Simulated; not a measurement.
# KCo2Se2: one candidate structure, part 3 of 3

Aim: relax KCo2Se2 from this start, structure listed in a database for this formula (I4/mmm, No. 139), and see where it ends.

DFT PBEsol, scalar-relativistic, plane waves, PAW.

**5. Changing settings: mp_grid.grid [5, 5, 5], occupations.method fermi_dirac, occupations.width 0.005**

File input.yaml:

```yaml
crystal:
  lattice:
    - [-1.9033742381, 1.9033742381, 6.4977192325]
    - [1.9033742381, -1.9033742381, 6.4977192325]
    - [1.9033742381, 1.9033742381, -6.4977192325]
  atoms:
    - { symbol: K, position: [0.0, 0.0, 0.0] }
    - { symbol: Co, position: [0.25, 0.75, 0.5], spin: 0.86 }
    - { symbol: Co, position: [0.75, 0.25, 0.5], spin: 0.86 }
    - { symbol: Se, position: [0.3507152328, 0.3507152328, 0.0] }
    - { symbol: Se, position: [0.6492847672, 0.6492847672, 0.0] }
basis:
  ecutwfc: 420
kpoints:
  mp_grid: { grid: [5, 5, 5] }
hamiltonian:
  xc: pbesol
scf:
  occupations: { method: fermi_dirac, width: 0.005 }
output:
  forces: true
  eigenvalues: true
  stress: true
magnetization:
  spin_polarized: true
```

Started as:

```sh
dft run input.yaml --threads 1 --pin off --max-ram 2560MiB --backend cpu --events-out ev --progress --plain --runs-dir out
```

The program printed:

```text
Warning: RAYON_NUM_THREADS=1 ignored (pool sized by the plan → 1); use --threads N
basis.fft_grid_basis auto: the FFT boxes are laid along the combinations [[1, 0, 1], [0, 1, 1], [0, 0, 1]] of the cell's own vectors, 3.807, 3.807 and 7.033 Å long. The dense box has 27×27×48 points. Along the cell's own vectors, as sized, it would have 48×48×48, 3.16 times as many. Of the 16 symmetry operations that the crystal satisfies within crystal.symmetry.tolerance (time reversal apart; of a slab, those that keep its plane) the dense box along the cell's own vectors carries 16, and the one as laid loses 12 of those. basis.fft_grid_basis: typed keeps the cell's own vectors: state it where this run's energies or levels are differenced outside the engine with another run's, or held beside a run that keeps those vectors.
Engine: dft, aarch64-unknown-linux-gnu
Pseudopotentials: kind: paw
Pseudopotential: K, paw, valence charge 9, recommended cutoff 420 eV (normal), K.paw
Pseudopotential: Co, paw, valence charge 17, recommended cutoff 420 eV (normal), Co.paw
Pseudopotential: Se, paw, valence charge 16, recommended cutoff 420 eV (normal), Se.paw
Functional definition: PBEsol
  exchange = pbesol_x
  correlation = pbesol_c
Crystal: 5 atoms, lattice volume = 94.161 Å³
Basis set: ecut = 420 eV, 1849 PW (Γ), FFT grids on a1+a3, a2+a3, a3, exchange–correlation on 54×54×96 points (8 copies of the dense FFT grid, shifted against one another)
Bands: 47, of which v1, the nominal top of the filled ones, is band 38 counted from 1 (37 counted from 0)
Symmetry: 16 space group operations
Space group: I4/mmm (ITA 139), of the structure as read, at distance tolerance 4.5e-5 Å
Magnetic group: BNS 139.531 (UNI 1191), of the structure as read, at distance tolerance 4.5e-5 Å
k-points: 18 of 125
Non-local potential: K, projectors of the file, l = 0: 3, l = 1: 2, l = 2: 2
Non-local potential: Co, projectors of the file, l = 0: 3, l = 1: 2, l = 2: 3, l = 3: 1
Non-local potential: Se, projectors of the file, l = 0: 2, l = 1: 2, l = 2: 3, l = 3: 1
PAW form: soft (Blöchl's): semilocal exchange-correlation on the pseudo side does not see the compensation charge
PAW frozen core: K, regenerated for the run's functional, and the local potential with it (the file was generated under x = pbe(κ = 0.804, μ = 0.2195149727645171), c = pbe(β = 0.06672455060314922))
PAW frozen core: Co, regenerated for the run's functional, and the local potential with it (the file was generated under x = pbe(κ = 0.804, μ = 0.2195149727645171), c = pbe(β = 0.06672455060314922))
PAW frozen core: Se, regenerated for the run's functional, and the local potential with it (the file was generated under x = pbe(κ = 0.804, μ = 0.2195149727645171), c = pbe(β = 0.06672455060314922))
PAW one-centre angular grid: K, 110 points (default); XC on 64 Gauss nodes
PAW one-centre angular grid: Co, 590 points (default); XC on 64 Gauss nodes
PAW one-centre angular grid: Se, 590 points (default); XC on 64 Gauss nodes
Initial density: superposition of atomic densities (chi_scale 0.1, normalization cell, long waves kept (reshape's long-wave potential 0.04 eV rms))
Starting moments: Σ|m| = 1.72 μB on 2 of 5 sites
Initial wavefunctions: pseudopotential atomic-orbital guess
Functional: x = pbesol(κ = 0.804, μ = 0.12345679012345678), c = pbesol(β = 0.046)
SCF iter   1: F=—  HF=-22548.960093 eV  |F-HF|=—  |Δ(HF+E_count)|=         —  Δρ=4.65e-2 (↑4.58e-2 ↓4.65e-2)  dr2=8.56e0  dr2_m=3.62e-2  M=1.624 μB ∫|m|=1.659 μB  β_m=0.30  ethr=3.10e-3  ⟨swp⟩=6.6  Hψ=6317  notcnv=0  defer=1
Mixer restart at iter 1: flushing history
preconditioner: auto → Resta (q_TF=auto, 2.627 Å⁻¹)  ε∞=6.8  [insulator: Δε(μ)=0.044 eV  Ē_g=9.683 eV  σ=0.005 eV  W_gap=0.51  n_scr=32 (ndim 8)  ℏωp=23.3 eV  f_vac=0.021  D(μ)=3.30/eV (n_scr^D=24)  ε∞_Penn≈6.8]
spin=Collinear: Resta preconditioning applied to the charge; magnetization (m = ρ↑ − ρ↓) channel mixes plain (no charge-response kernel on spin).
SCF iter   2: F=—  HF=-22551.512969 eV  |F-HF|=—  |Δ(HF+E_count)|=    2.55e0  Δρ=2.16e-2 (↑1.90e-2 ↓2.16e-2)  dr2=2.38e0  dr2_m=1.80e-2  M=1.624 μB ∫|m|=1.667 μB  β_m=0.40  ethr=3.10e-3  ⟨swp⟩=2.9  Hψ=2789  notcnv=0  defer=140
SCF iter   3: F=—  HF=-22552.471790 eV  |F-HF|=—  |Δ(HF+E_count)|=   9.59e-1  Δρ=1.51e-2 (↑1.12e-2 ↓1.51e-2)  dr2=1.02e0  dr2_m=1.08e-2  M=1.559 μB ∫|m|=1.608 μB  β_m=0.48  ethr=3.10e-3  ⟨swp⟩=2.1  Hψ=2259  notcnv=0  defer=145
SCF iter   4: F=—  HF=-22552.885201 eV  |F-HF|=—  |Δ(HF+E_count)|=   4.13e-1  Δρ=6.31e-3 (↑6.31e-3 ↓4.45e-3)  dr2=5.85e-2  dr2_m=2.68e-3  M=1.516 μB ∫|m|=1.581 μB  β_m=0.68  ethr=1.36e-3  ⟨swp⟩=3.0  Hψ=2737  notcnv=0  defer=145
SCF iter   5: F=—  HF=-22552.884179 eV  |F-HF|=—  |Δ(HF+E_count)|=   1.02e-3  Δρ=3.17e-3 (↑2.75e-3 ↓3.17e-3)  dr2=1.92e-2  dr2_m=6.31e-5  M=1.531 μB ∫|m|=1.598 μB  β_m=0.79  ethr=7.79e-5  ⟨swp⟩=2.9  Hψ=2669  notcnv=0  defer=144
SCF iter   6: F=—  HF=-22552.887833 eV  |F-HF|=—  |Δ(HF+E_count)|=   3.65e-3  Δρ=1.01e-3 (↑7.16e-4 ↓1.01e-3)  dr2=1.86e-3  dr2_m=2.45e-5  M=1.536 μB ∫|m|=1.604 μB  β_m=0.79  ethr=2.55e-5  ⟨swp⟩=3.4  Hψ=3240  notcnv=0  defer=144
SCF iter   7: F=—  HF=-22552.887566 eV  |F-HF|=—  |Δ(HF+E_count)|=   2.66e-4  Δρ=4.84e-4 (↑3.41e-4 ↓4.84e-4)  dr2=4.38e-4  dr2_m=6.52e-6  M=1.531 μB ∫|m|=1.599 μB  β_m=0.89  ethr=2.48e-6  ⟨swp⟩=2.9  Hψ=3029  notcnv=0  defer=144
SCF iter   8: F=—  HF=-22552.887605 eV  |F-HF|=—  |Δ(HF+E_count)|=   3.88e-5  Δρ=1.27e-4 (↑1.27e-4 ↓1.04e-4)  dr2=4.04e-5  dr2_m=4.67e-7  M=1.531 μB ∫|m|=1.599 μB  β_m=0.95  ethr=5.84e-7  ⟨swp⟩=2.0  Hψ=2160  notcnv=0  defer=144
SCF iter   9: F=—  HF=-22552.887608 eV  |F-HF|=—  |Δ(HF+E_count)|=   2.96e-6  Δρ=3.56e-5 (↑2.46e-5 ↓3.56e-5)  dr2=1.97e-6  dr2_m=4.40e-7  M=1.531 μB ∫|m|=1.600 μB  β_m=0.97  ethr=5.39e-8  ⟨swp⟩=2.0  Hψ=2130  notcnv=0  defer=144
SCF iter  10: F=—  HF=-22552.887608 eV  |F-HF|=—  |Δ(HF+E_count)|=   1.45e-7  Δρ=1.10e-5 (↑1.10e-5 ↓9.36e-6)  dr2=5.46e-7  dr2_m=3.63e-9  M=1.531 μB ∫|m|=1.600 μB  β_m=0.99  ethr=2.62e-9  ⟨swp⟩=2.0  Hψ=2177  notcnv=0  defer=144
SCF iter  11: F=—  HF=-22552.887608 eV  |F-HF|=—  |Δ(HF+E_count)|=   6.85e-8  Δρ=1.76e-6 (↑1.76e-6 ↓1.33e-6)  dr2=1.34e-8  dr2_m=2.63e-10  M=1.531 μB ∫|m|=1.600 μB  β_m=0.99  ethr=7.28e-10  ⟨swp⟩=2.0  Hψ=1953  notcnv=0  defer=144
SCF iter  12: F=-22552.887608 eV  HF=-22552.887608 eV  |F-HF|=3.97e-10  |Δ(HF+E_count)|=  3.38e-10  Δρ=5.90e-7 (↑2.85e-7 ↓5.90e-7)  dr2=8.09e-10  dr2_m=5.12e-11  M=1.531 μB ∫|m|=1.600 μB  ethr=1.79e-11  ⟨swp⟩=8.9  Hψ=7087  notcnv=0
SCF 1 converged in 12 iterations: F = -22552.887608 eV  dr2 = 8.09e-10
SCF converged after 12 iterations
Magnetization: 1.5311 μB (38.2656 up, 36.7344 down)
Absolute magnetization: 1.5962 μB (∫|ρ↑−ρ↓|, with the PAW one-centre terms)
Spin contamination: 0.0148 ħ² per cell (⟨S²⟩ above its minimum at these occupations)
Per-site moments (μB) at R_I (Å): [(0.01219781464339914, 1.3686889540588945), (0.6925184432827132, 0.952856428228028), (0.6925184432827131, 0.952856428228028), (0.024463538985668064, 0.952856428228028), (0.02446353898566806, 0.9528564282280283)]
Free energy (F): -22552.887608 eV
Harris-Foulkes:  -22552.887608 eV  (|F-HF|=3.97e-10)
Internal energy: -22552.887001 eV  (E = F + TS)
E sigma→0 (E₀):  -22552.887304 eV
Entropy (-TS):   -0.000607 eV (-0.121 meV/atom)
Fermi energy:    11.338912 eV
--- Per-component energies (eV) ---
  E_band       = -1486.271663
  E_kinetic    = 1404.016818
  E_local      = -15570.549679  (includes V_loc(G=0)·N_el)
  E_nonlocal   = -243.092950
  E_hartree    = 7139.937261
  E_xc         = -656.252886
  E_vxc        = -769.931873  (∫ρ·V_xc dr)
  E_paw        = -7473.459817  (= ΣΔE_a)
  E_vpaw       = -586.590020  (= ΣTr[D̂ρ^β])
  E_aug_tail   = -0.001087  (compensation charges beyond the density's cutoff)
  E_ewald      = -7155.986286
  E_core_change = 2.501625  (= ΣΔE_core)
  E_smearing   = -0.000607  (= −TS)
  E_closure    = 0.000000  (closes the sum)
  Σ components = -22552.887608   (vs F -22552.887608, Δ=0.00e0)
--- Forces (eV/Å), atoms counted from 1 ---
  atom   1  K      0.00000000    -0.00000000     0.00000000
  atom   2  Co    -0.00000000    -0.00000000     0.00000000
  atom   3  Co     0.00000000    -0.00000000     0.00000000
  atom   4  Se     0.00000000     0.00000000     0.00065837
  atom   5  Se     0.00000000     0.00000000    -0.00065837
  max |Σ_I F_I| component: 3.25e-19 eV/Å
--- Stress (GPa, compression-positive) ---
       -0.285409       0.000000       0.000000
        0.000000      -0.285409       0.000000
        0.000000       0.000000      -0.337980
  P = ⅓ Tr σ = -0.3029 GPa (-3.029 kbar)
--- Band table (eV; the first three rows and the last of 36) ---
  k-point 0 ↑: bands = ["-83.6540", "-83.6401", "-47.2110", "-47.2110", "-47.1383", "-47.1383", "-46.9852", "-46.9695", "-37.3948", "-37.3932", "-37.3869", "-37.3866", "-37.3786", "-37.3786", "-37.3784", "-37.3784", "-37.3646", "-37.3644", "-19.5216", "-3.9071", "-3.5545", "-3.0246", "-3.0246", "-2.3421", "4.8513", "6.2612", "6.6041", "6.6041", "7.2002", "7.2002", "7.9002", "9.5960", "9.6484", "10.2601", "10.4130", "10.4130", "10.6844", "11.9754", "12.4125", "12.4125", "12.8737", "14.1145", "15.0283", "15.8618", "16.1231", "17.6437", "17.6437"]
  k-point 1 ↑: bands = ["-83.6516", "-83.6424", "-47.2140", "-47.1835", "-47.1665", "-47.1359", "-46.9824", "-46.9721", "-37.3942", "-37.3932", "-37.3869", "-37.3866", "-37.3791", "-37.3789", "-37.3787", "-37.3785", "-37.3645", "-37.3643", "-19.5057", "-3.7345", "-3.3351", "-3.1169", "-2.9035", "-2.5002", "5.1989", "6.0286", "6.1203", "6.3887", "6.6711", "7.2484", "8.2196", "9.4934", "9.5110", "9.5838", "9.8978", "9.9167", "10.9443", "11.2884", "11.5290", "11.7765", "14.8273", "15.8954", "16.3946", "16.5508", "16.8764", "16.9266", "17.1920"]
  k-point 2 ↑: bands = ["-83.6476", "-83.6463", "-47.2189", "-47.2120", "-47.1390", "-47.1320", "-46.9778", "-46.9764", "-37.3933", "-37.3931", "-37.3868", "-37.3868", "-37.3799", "-37.3799", "-37.3787", "-37.3787", "-37.3643", "-37.3641", "-19.4807", "-3.3833", "-3.2638", "-3.0444", "-2.7287", "-2.6449", "4.7748", "4.8449", "6.5986", "6.6512", "6.7290", "7.6029", "8.5681", "8.8100", "8.8642", "8.9595", "9.7306", "9.9372", "10.2566", "10.2937", "10.9692", "11.0767", "14.6511", "15.4761", "15.9502", "16.1665", "17.1997", "17.3839", "18.4166"]
  k-point 17 ↓: bands = ["-82.8350", "-82.8234", "-46.3462", "-46.3458", "-46.3095", "-46.2964", "-46.2855", "-46.2851", "-37.3868", "-37.3854", "-37.3799", "-37.3796", "-37.3728", "-37.3726", "-37.3725", "-37.3723", "-37.3590", "-37.3589", "-19.5068", "-3.8857", "-3.3534", "-3.0033", "-2.7626", "-2.6242", "5.6916", "5.6921", "6.6925", "6.8635", "6.8946", "7.2762", "8.9079", "9.9415", "10.3902", "10.4805", "10.6118", "10.7500", "11.3357", "11.8399", "12.3583", "12.8137", "14.6347", "14.7520", "15.0445", "16.0101", "17.1239", "17.6009", "17.9597"]
```

Wall time 16 s (1 thread of Arm Neoverse V1, shared host); peak memory 0.45 GiB.

```
    run     ending        energy change  pressure (GPa)  gap (eV)  abs. moment (μB)  force (eV/Å)  cycles     time
 step 4  converged                    0             0.0      0.00              1.85          0.00       -  6.3 min
variant  converged  +3.6 meV/atom (σ→0)            -0.3      0.00              1.60          0.00      12     16 s
```

Changing the k-point mesh and smearing moves the energy by +3.6 meV/atom (σ→0 values), and the absolute moment goes from 1.85 to 1.60 μB. More than one kind of setting changed, and this run alone doesn't tell their shares apart. The variant is not converged in its settings.

**6. Results**

This closing draws on all 3 parts. Changes of volume or cell count from the first structure of part 1.

Formation energies count from the elements, computed with the same settings in runs not shown here.

| quantity | value |
| --- | --- |
| cell (conventional) | a = 3.807 Å, b = 3.807 Å, c = 12.995 Å, α = 90.00°, β = 90.00°, γ = 90.00° |
| space group | I4/mmm (No. 139) |
| volume | 18.83 Å³/atom |
| gap on the mesh | none (metal) |
| formation energy from the elements | -0.496 eV/atom |
| largest moment | 0.79 μB |

What this shows: The space group stayed I4/mmm, and from the first guess the volume went from 20.27 to 18.83 Å³/atom. With -0.50 eV/atom it lies under the elements, which doesn't yet make it stable against other compounds of them.
